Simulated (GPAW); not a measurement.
Input of a GPAW 26.7.0 run:

File run.py:

```python
import json
import numpy as np
import subprocess
from ase.dft.bandgap import bandgap
from ase.io import read, write
from ase.units import GPa
from gpaw import GPAW, PW
from gpaw.wannier.wannier90 import Wannier90

atoms = read('POSCAR')

calc = GPAW(mode=PW(600),
            xc='revPBE',
            kpts={'size': (8, 8, 5), 'gamma': True},
            occupations={'name': 'fermi-dirac', 'width': 0.05},
            nbands=24,
            convergence={'density': 1e-05, 'energy': 1e-05},
            maxiter=150,
            txt='gpaw.txt')
atoms.calc = calc
energy = atoms.get_potential_energy()
forces = atoms.get_forces()
stress = atoms.get_stress()
calc.write('gs.gpw')
write('result.traj', atoms)
print(f'Energy: {energy:.6f} eV')
print('Forces (eV/A):')
print(forces.round(4))
print('Stress (GPa):', (stress / GPa).round(3))
print('Fermi level:', round(calc.get_fermi_level(), 4), 'eV')
print(f'Gap: {bandgap(calc)[0]:.4f} eV, direct: {bandgap(calc, direct=True)[0]:.4f} eV')

nwann = sum(2 * l + 1 for setup in calc.setups for n, l in zip(setup.n_j, setup.l_j) if n > 0)
nbands = nwann + 8
full = calc.fixed_density(kpts={'size': (4, 4, 4), 'gamma': True}, symmetry='off', nbands=nbands + 6,
                          convergence={'bands': nbands, 'eigenstates': 1e-7}, txt='full.txt')
frozen = min(1.0, full.eigenvalues()[0, :, nwann].min() - full.get_fermi_level() - 0.01)  # at most nwann bands inside
w90 = Wannier90(full, seed='w90', bands=range(nbands), spin=0)
w90.write_input(num_iter=500, dis_num_iter=500, dis_froz_max=frozen, search_shells=40)
subprocess.run(['wannier90.x', '-pp', 'w90'], check=True)
w90.write_projections()
w90.write_eigenvalues()
w90.write_overlaps()
subprocess.run(['wannier90.x', 'w90'], check=True)

words = open('w90_hr.dat').read().split('\n', 1)[1].split()
nr = int(words[1])
degeneracy = np.array(words[2:2 + nr], float)
hr = np.array(words[2 + nr:], float).reshape((nr, nwann, nwann, 7))
R, H = hr[:, 0, 0, :3], (hr[..., 5] + 1j * hr[..., 6]) / degeneracy[:, None, None]
path = atoms.cell.bandpath('GMKGALHA,LM,KH', npoints=40, eps=1e-4)
interp = np.array([np.linalg.eigvalsh(np.einsum('r,rji->ij', np.exp(2j * np.pi * R @ k), H)) for k in path.kpts])
exact = calc.fixed_density(kpts=path, symmetry='off', nbands=nwann + 6, convergence={'bands': nwann, 'eigenstates': 1e-7},
                           txt='bands.txt').band_structure().energies[0, :, :nwann]
print(f'Frozen window up to {frozen:.3f} eV over the Fermi level')
window = exact < calc.get_fermi_level() + frozen
miss = abs(interp - exact)[window]
print(f'{nwann} functions; bands in the frozen window, Wannier less DFT: mean {miss.mean():.4f} eV, largest {miss.max():.4f} eV')
json.dump({'interp': interp.tolist(), 'exact': exact.tolist(), 'kpts': path.kpts.tolist(), 'miss': [miss.mean(), miss.max()],
           'onsite': H[abs(R).sum(1).argmin()].diagonal().real.tolist()}, open('wannier.json', 'w'))
```

Contents of POSCAR:

```
HfS2
1.0
    3.6396641800      0.0000000000      0.0000000000
   -1.8198320900      3.1520416411      0.0000000000
    0.0000000000      0.0000000000      6.0555624700
Hf S
1 2
Direct
    0.0000000000      0.0000000000      0.0000000000
    0.3333333333      0.6666666667      0.2360479500
    0.6666666667      0.3333333333      0.7639520500
```

Potentials or basis: the program's PAW data sets (release 1.2.1) made for this functional, pw.

Command:

```console
$ OMP_NUM_THREADS=1 python run.py
```

Question: Predict the total Wannier spread.

Answer: 24.79 Å² over 21 functions.

Question: Predict the band gap along the path.

Answer: 1.24 eV, indirect (least direct gap 2.04 eV).

Question: Predict the largest force.

Answer: 0.332 eV/Å.

Stress tensor (GPa, compression positive):
```
3.57 0.00 0.00
0.00 3.57 0.00
0.00 0.00 4.34
```

Caveat: spin-orbit coupling is left out, which moves the levels of the heavy elements; this functional lacks dispersion, which binds the layers, so the pressure and a relaxed spacing across them are unreliable.

**Measured values to compare with.**

From “Stress-Tuned Optical Transitions in Layered 1T-MX2 (M=Hf, Zr, Sn; X=S, Se) Crystals”, 2022, pmc:9565717, for a bulk crystal of HfS2: band gap 1.96 eV (indirect).

Measured gap of HfS2: 1.96 eV (indirect; quoted in “Stress-Tuned Optical Transitions in Layered 1T-MX2 (M=Hf, Zr, Sn; X=S, Se) Crystals”, 2022, pmc:9565717). This calculation gives 1.24 eV (-0.72 eV). Spin-orbit coupling on Hf is left out. The value is that of revPBE, without temperature or zero-point motion. Semilocal functionals fall short of measured gaps as a rule. The cell is a database's relaxed one, not the measured one, which moves gaps too.

Timing: the GPAW run behind this (3 atoms in its input) took 3.4 min of wall time on one thread of Arm Neoverse V1. The host was shared with other jobs.
